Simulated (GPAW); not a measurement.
# InP (P6_3mc) in GPAW: reference runs

Reference runs on InP: the cell as given.

Program: GPAW 26.7.0. These are calculated values, not measurements. Logs are shortened: lines on timing, memory, paths and dates and some standing lists are left out, and cuts for length are marked. The log counts tension as positive stress, the text compression.

## 1. The structure

Symmetry: P6_3mc, No. 186, hexagonal system. Conventional cell: a = 4.168 Å, b = 4.168 Å, c = 6.840 Å, α = 90.00°, β = 90.00°, γ = 120.00°. In (site symmetry 3m) has 4 P at 2.55 to 2.56 Å as nearest neighbours. P (site symmetry 3m) has 4 In at 2.55 to 2.56 Å as nearest neighbours.

Measurements of this composition are mostly on another form, of space group No. 216.

## 2. Single point, PBEsol

Contents of run.py:

```python
from ase import Atoms
from ase.dft.bandgap import bandgap
from ase.io import write
from ase.units import Bohr, GPa
from gpaw import GPAW, PW, setup_paths
from gpaw.elf import elf_from_dft_calculation

setup_paths.insert(0, '.')

atoms = Atoms(['In', 'In', 'P', 'P'],
              cell=[[4.1681106533, 0.0, 0.0],
                    [-2.0840553266, 3.6096897115, 0.0],
                    [0.0, 0.0, 6.83999007]],
              scaled_positions=[[0.3333333333, 0.6666666667, 0.00019625],
                                [0.6666666667, 0.3333333333, 0.50019625],
                                [0.3333333333, 0.6666666667, 0.37480475],
                                [0.6666666667, 0.3333333333, 0.87480475]],
              pbc=True)

calc = GPAW(mode=PW(600),
            xc='PBEsol',
            kpts={'size': (7, 7, 4), 'gamma': True},
            occupations={'name': 'fermi-dirac', 'width': 0.05},
            nbands=31,
            convergence={'density': 1e-05, 'energy': 1e-05},
            maxiter=150,
            txt='gpaw.txt')
atoms.calc = calc
energy = atoms.get_potential_energy()
forces = atoms.get_forces()
stress = atoms.get_stress()
calc.write('gs.gpw')
write('result.traj', atoms)
print(f'Energy: {energy:.6f} eV')
print('Forces (eV/A):')
print(forces.round(4))
print('Stress (GPa):', (stress / GPa).round(3))
print('Fermi level:', round(calc.get_fermi_level(), 4), 'eV')
print(f'Gap: {bandgap(calc)[0]:.4f} eV, direct: {bandgap(calc, direct=True)[0]:.4f} eV')

# fields on the real-space grid
write('density.cube', atoms, data=calc.get_pseudo_density() * Bohr**3)
write('potential.cube', atoms, data=calc.get_electrostatic_potential())
write('elf.cube', atoms, data=elf_from_dft_calculation(calc).data)
```

Potentials or basis: PAW data sets generated in the run's folder for this functional, pw.

Command:

```
$ gpaw-setup -f PBEsol In P
$ OMP_NUM_THREADS=1 python run.py
```

gpaw.txt:

```text
__  _  _
 | _ |_)|_||  |
 |__||  | ||/\| - 26.7.0

Input parameters:
  mode=PW(ecut=600.0),
  convergence={'density': 1e-05, 'energy': 1e-05},
  kpts=MonkhorstPack(size=(7, 7, 4), gamma=True),
  maxiter=150,
  nbands=31,
  occupations=Occupations(name='fermi-dirac', width=0.05),
  xc=XC(name='PBEsol')

Diagonalizing LCAO Hamiltonian
Converting LCAO to pw mode

            P

            In
        P

        In

Atoms  # Å, Bohr magnetons
|   | symbol |         x |        y |        z |    initial magnetic moments |
|---|--------|-----------|----------|----------|-----------------------------|
| 0 |     In | -0.000000 | 2.406460 | 0.001342 | ( 0.0000,  0.0000,  0.0000) |
| 1 |     In |  2.084055 | 1.203230 | 3.421337 | ( 0.0000,  0.0000,  0.0000) |
| 2 |      P | -0.000000 | 2.406460 | 2.563661 | ( 0.0000,  0.0000,  0.0000) |
| 3 |      P |  2.084055 | 1.203230 | 5.983656 | ( 0.0000,  0.0000,  0.0000) |

Unit cell  # Å
| periodic |         x |        y |        z |  lengths |     angles |
|----------|-----------|----------|----------|----------|------------|
|      yes |  4.168111 | 0.000000 | 0.000000 | 4.168111 |  90.000000 |
|      yes | -2.084055 | 3.609690 | 0.000000 | 4.168111 |  90.000000 |
|      yes |  0.000000 | 0.000000 | 6.839990 | 6.839990 | 120.000000 |

Number of symmetries: 6
Symmetry operations  # r_c * U_cc + t_c -> r_c
|   | kind |            matrix            |
|---|------|------------------------------|
| 0 |  σ   |  1, 1, 0,  0,-1, 0,  0, 0, 1 |
| 1 |  E   |  1, 0, 0,  0, 1, 0,  0, 0, 1 |
| 2 |  C3  |  0, 1, 0, -1,-1, 0,  0, 0, 1 |
| 3 |  σ   |  0,-1, 0, -1, 0, 0,  0, 0, 1 |
| 4 |  σ   | -1, 0, 0,  1, 1, 0,  0, 0, 1 |
| 5 |  C3  | -1,-1, 0,  1, 0, 0,  0, 0, 1 |

BZ-sampling:
  Number of BZ points: 196
  Number of IBZ points: 28

  Monkhorst-Pack size: [7, 7, 4]
  Monkhorst-Pack shift: [0.0, 0.0, 0.125]

K-points  # in reciprocal-cell coordinates
|     |                                coordinates |     weight |
|-----|--------------------------------------------|------------|
|   0 | (  0.00000000,   0.00000000,   0.00000000) | 0.00510204 |
|   1 | (  0.00000000,   0.00000000,   0.25000000) | 0.01020408 |
|   2 | (  0.00000000,   0.00000000,   0.50000000) | 0.00510204 |
|   3 | (  0.14285714,   0.00000000,  -0.25000000) | 0.03061224 |
|   4 | (  0.14285714,   0.00000000,   0.00000000) | 0.03061224 |
|   5 | (  0.14285714,   0.00000000,   0.25000000) | 0.03061224 |
|   6 | (  0.14285714,   0.00000000,   0.50000000) | 0.03061224 |
|   7 | (  0.28571429,  -0.14285714,   0.00000000) | 0.03061224 |
|   8 | (  0.28571429,  -0.14285714,   0.25000000) | 0.06122449 |
|   9 | (  0.28571429,  -0.14285714,   0.50000000) | 0.03061224 |
| ... |                                            |            |
|  27 | (  0.42857143,   0.42857143,   0.50000000) | 0.03061224 |

Plane wave coefficients: 3458
Cutoff: 600.0 eV

Spin-components: 1 (collinear spins)
Bands:           31
Projectors:      22
Spin-degeneracy: 2
Datatype:        complex128

Parallelization:
  kpt:    1
  domain: 1
  band:   1

Density:
  Valence electrons: 36.0
  Components: 1
  Grid points: [24 24 40]
  Charge: 0.0  # |e|

Potential:
  Grid points: [24 24 40]

species:
  In:
    name:    Indium
    Z:       49.0
    valence: 13
    core:    36
    charge:  0.0  # [|e|]
    compensation charges:
      type: gauss
      rc: 0.36  # [Å]
      lmax: 2
    cutoffs:
      filter: 2.09  # [Å]
      core: 2.48  # [Å]
    projectors
    | kind |    occ | energy [eV] | rcut [Å] |
    |------|--------|-------------|----------|
    |   5s |  2.000 |      -8.248 |    1.185 |
    |   5p |  1.000 |      -2.521 |    1.244 |
    |   4d | 10.000 |     -18.596 |    1.148 |
    |    s |        |      18.964 |    1.185 |
    |    p |        |      24.691 |    1.244 |
    |    d |        |       8.615 |    1.148 |

    Using partial waves for In as LCAO basis

  P:
    name:    Phosphorus
    Z:       15.0
    valence: 5
    core:    10
    charge:  0.0  # [|e|]
    compensation charges:
      type: gauss
      rc: 0.30  # [Å]
      lmax: 2
    cutoffs:
      filter: 1.69  # [Å]
      core: 1.81  # [Å]
    projectors
    | kind |    occ | energy [eV] | rcut [Å] |
    |------|--------|-------------|----------|
    |   3s |  2.000 |     -13.916 |    0.953 |
    |   3p |  3.000 |      -5.479 |    0.953 |
    |    s |        |      13.296 |    0.953 |
    |    p |        |      21.732 |    0.953 |
    |    d |        |       0.000 |    0.953 |

    Using partial waves for P as LCAO basis

Reference energy: -338379.001931  # eV

eigensolver:
  PPCG
  Converge bands: occupied
  niter=2

density mixing:
  MSR1-Mixer
  Pratt-step length: 0.05
  Maximum mixing coefficient: 0.75
  Old densities: 10
  SVD Regularization: 0.005
  Good broyden scale: 1.0
  Trust region scale: 1.0
  Backstep threshold: 4.0
  History deletion threshold: 6.0
  Fourier metric: weight=20.0, sigma=0.015

occupation numbers:
  Fermi-Dirac:
    width: 0.0500  # eV

poisson solver:
  ecut: 4800.0  # eV

xc functional:
  name: PBEsol with 2 nearest neighbor stencil

convergence criteria:
- Maximum integral of absolute [dens]ity change: 1e-05 electrons / valence electron
- Maximum [total energy] change in last 3 cyles: 1e-05 eV / valence electron
- Maximum integral of absolute [eigenst]ate change: 4e-08 eV^2 / valence electron
maximum number of iterations: 150

SCF iterations
|iter     | |      energy | eigst |  dens |
|---------|-|-------------|-------|-------|
|iter:   1| |  -19.425610 | -0.27 |       |
|iter:   2| |  -19.286371 | -2.16 | -1.13 |
|iter:   3| |  -18.746158 | -1.71 | -1.18 |
|iter:   4| |  -18.738087 | -3.17 | -1.75 |
|iter:   5| |  -18.737433 | -3.95 | -2.29 |
|iter:   6| |  -18.737501 | -5.25 | -3.01 |
|iter:   7| |  -18.737509c| -6.20 | -3.53 |
|iter:   8| |  -18.737507c| -6.85 | -3.89 |
|iter:   9| |  -18.737507c| -8.27c| -4.78 |
|iter:  10| |  -18.737507c| -8.87c| -5.40c|

Converged in 10 steps
Energy contributions relative to reference atoms: (reference = -338379.001931)

Energy contributions:
  Kinetic:          36.940089
  Coulomb:         -34.519623
  Zero:              0.245770
  External:          0.000000
  Xc:              -21.403724
  Entropy:          -0.000041
  Spinorbit:         0.000000
  ----------------------------
  Free energy:     -18.737527
  Extrapolated:    -18.737507

dipole moment: (-0.000005, 0.000006, -19.794746)  # |e|*Ang

Fermi level: 4.930
Eigenvalues  # (at kpt = [0.000, 0.000, 0.000])
| band index |      eig [eV] | occ [0-2] |
|------------|---------------|-----------|
|          0 |        -9.563 |     2.000 |
|        ... |               |           |
|         10 |        -6.822 |     2.000 |
|         11 |        -5.130 |     2.000 |
|         12 |        -1.106 |     2.000 |
|         13 |         3.605 |     2.000 |
|         14 |         3.605 |     2.000 |
|         15 |         4.524 |     1.999 |
|         16 |         4.631 |     1.995 |
|         17 |         4.631 |     1.995 |
|         18 |         5.187 |     0.012 |
|         19 |         5.727 |     0.000 |
|         20 |         8.483 |     0.000 |
|         21 |         8.483 |     0.000 |
|         22 |         8.774 |     0.000 |
|         23 |         9.988 |     0.000 |
|         24 |         9.988 |     0.000 |
|         25 |        12.120 |     0.000 |
|        ... |               |           |
|         30 |        14.144 |     0.000 |

Gap: 0.555 eV
Transition (v -> c):
  (s=0, k=0, n=17, [0.00, 0.00, 0.00]) -> (s=0, k=0, n=18, [0.00, 0.00, 0.00])
No difference between direct/indirect transitions

Forces  # eV/Ang
|        x |        y |        z |
|----------|----------|----------|
|  0.00000 | -0.00000 | -0.00252 |  # In   0
| -0.00000 |  0.00000 | -0.00264 |  # In   1
| -0.00000 |  0.00000 |  0.00242 |  # P    2
| -0.00000 | -0.00000 |  0.00256 |  # P    3

Stress tensor  # eV/Ang^3
|         x |         y |        z |
|-----------|-----------|----------|
|  0.007000 | -0.000000 | 0.000000 |
| -0.000000 |  0.007000 | 0.000000 |
|  0.000000 |  0.000000 | 0.007105 |

# Writing to gs.gpw (mode='')
```

Wall time 1.8 min (1 thread of Intel Xeon at 2.50GHz (Skylake/Cascade Lake), shared host); peak memory 0.23 GiB.

Results:

```
Free energy            : -18.7375 eV
Pressure               : -1.1 GPa
Band gap on the k mesh : 0.56 eV, direct
```

Forces in eV/Å, atoms in the order of the input:
```
In   0.000  0.000 -0.003
In   0.000  0.000 -0.003
P    0.000  0.000  0.002
P    0.000  0.000  0.003
```

Levels at points of the mesh, in eV from the valence-band top:
```
           k point  band 15  band 16  band 17  band 18  band 19  band 20  band 21  band 22
(0.00, 0.00, 0.00)    -1.03    -0.11     0.00     0.00     0.56     1.10     3.85     3.85
(0.00, 0.00, 0.50)    -0.57    -0.57    -0.57    -0.57     1.67     1.67     4.45     4.45
```

Caveat: spin-orbit coupling is left out, which moves the levels of the heavy elements.
